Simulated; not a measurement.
# Zr2Cu: equation of state

An exercise on one series of results from a longer session: the logs are not shown, and one member is left open.

Method: DFT LDA, scalar-relativistic.

### Starting point

Symmetry: I4/mmm, No. 139, tetragonal system. The conventional cell has a = 3.220 Å, b = 3.220 Å, c = 11.183 Å, α = 90.00°, β = 90.00°, γ = 90.00°. Zr (site symmetry 4mm) is surrounded by 4 Cu at 2.90 Å and 8 Zr at 3.04 to 3.22 Å. Cu (site symmetry 4/mmm) is surrounded by 8 Zr at 2.90 Å and 4 Cu at 3.22 Å.

As a file:

```
Zr Cu
1.0
    -1.61020    1.61020    5.59160
     1.61020   -1.61020    5.59160
     1.61020    1.61020   -5.59160
Zr Cu
2 1
Cartesian
  0.0000 0.0000 3.8023
  0.0000 0.0000 7.3809
  0.0000 0.0000 0.0000
```

Atoms are numbered in the order of the input: Zr1, Zr2, Cu3.

Set-up of the first run:

input.yaml reads:

```yaml
crystal:
  lattice:
    - [-1.5773295522, 1.5773295522, 5.4774536855]
    - [1.5773295522, -1.5773295522, 5.4774536855]
    - [1.5773295522, 1.5773295522, -5.4774536855]
  atoms:
    - { symbol: Zr, position: [0.34, 0.34, 0.0] }
    - { symbol: Zr, position: [0.66, 0.66, 0.0] }
    - { symbol: Cu, position: [0.0, 0.0, 0.0] }
kpoints:
  mp_grid: { grid: [14, 14, 14] }
  band_path:
    path:
      - [0.0, 0.0, 0.0]
      - [0.0, 0.0, 0.5]
      - [0.25, 0.25, 0.25]
      - [0.0, 0.5, 0.0]
      - [0.0, 0.0, 0.0]
      - [0.5, 0.5, -0.5]
      - [0.2707313441, 0.7292686559, -0.2707313441]
      - [-0.2707313441, 0.2707313441, 0.2707313441]
      - [0.0, 0.0, 0.0]
    npoints: 5
scf:
  occupations: { method: fermi_dirac, width: 0.05 }
hamiltonian:
  xc: lda
  pseudopotentials: { kind: all_electron, lapw: { basis_error: 0.001 } }
output:
  forces: true
  stress: true
  eigenvalues: true
```

The run is started by

```console
$ dft run input.yaml --threads 1 --pin off --max-ram 4096MiB --backend cpu --events-out ev --progress --plain --runs-dir out
```

Among the steps run: Volume × 0.94, LAPW; Volume × 0.94, PAW; Volume × 0.94, crystal datasets; Volume × 0.98, LAPW; Volume × 0.98, PAW; Volume × 0.98, crystal datasets; Volume × 1.01, LAPW; Volume × 1.01, PAW; Volume × 1.01, crystal datasets; Volume × 1.04, LAPW; Volume × 1.04, PAW; Volume × 1.04, crystal datasets.

One table of the session follows, with a row left open; its other results are not shown here.

It belongs to the step «The equation of state». 

```
          method  volume (Å³/atom)  pressure (GPa)  largest force (eV/Å)
            LAPW            18.170            0.95                 1.274
            LAPW            18.944           -3.92                 1.110
            LAPW            19.523           -6.99                 0.990
            LAPW            20.103           -9.62                 0.874
             PAW            18.170               ?                     ?
             PAW            18.944           -3.94                 1.107
             PAW            19.523           -7.00                 0.988
             PAW            20.103           -9.63                 0.872
crystal datasets            18.170            0.95                 1.274
crystal datasets            18.944           -3.92                 1.110
crystal datasets            19.523           -6.99                 0.990
crystal datasets            20.103           -9.62                 0.874
```

**Question.** Estimate the row for PAW, 18.170.

**Answer.** pressure (GPa): 0.94; largest force (eV/Å): 1.271. In the column «pressure (GPa)» it lies between crystal datasets, 18.944 (-3.92) and LAPW, 18.170 (0.95).

Caveats from the session: Shape and positions are held, so a fully relaxed modulus can be lower. Warnings in the runs' records: gradients without spin orbit, crystal datasets made.

Timing: 12 timed runs behind this (inputs of 3 atoms) took 20 to 76 s of wall time each (median 62 s), on one thread of AMD EPYC 9R45 (Zen 5) or Arm Neoverse V1. The hosts were shared, and the program was a development build.
